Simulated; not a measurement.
Crystal: KCl.

```xyz
2
Lattice="3.8392 0.0000 0.0000 0.0000 3.8392 0.0000 0.0000 0.0000 3.8392" Properties=species:S:1:pos:R:3 pbc="T T T"
K     0.0000    0.0000    0.0000
Cl    1.9196    1.9196    1.9196
```

Measurements of this composition are mostly on another form, of space group No. 225.

Base run:

- Program: an electronic-structure code
- Functional: PBE
- Potentials or basis: all-electron LAPW, scalar-relativistic
- Cutoff: 125 eV (chosen from the basis error)
- Basis error allowed: 0.001 eV/atom
- k mesh: 7 × 7 × 7
- Occupations: fermi-dirac, width 0.05 eV
- Spin: no spin polarisation

Its results: band gap on the k mesh 4.82 eV, indirect (least direct gap 5.00 eV); pressure -0.1 GPa.

The run is repeated on the same cell with these changes: functional from PBE to r2SCAN. What comes out?

Band gap on the k mesh 5.57 eV, indirect (least direct gap 5.76 eV); pressure -1.1 GPa.

r2SCAN gives the wider gap, since meta-GGAs in the generalised Kohn-Sham scheme recover part of the derivative discontinuity.

Caveats: an odd mesh through Γ misses points on the zone boundary, where band edges often lie (some runs).

Wall-clock times with 2 atoms in the input: PBE single point, 3.2 s; r2SCAN band structure, 5.4 s. They ran on one thread of Intel Xeon Platinum 8488C (Sapphire Rapids). Each time covers all that its run computed. The hosts were shared, so the times are rough. The program was a development build.
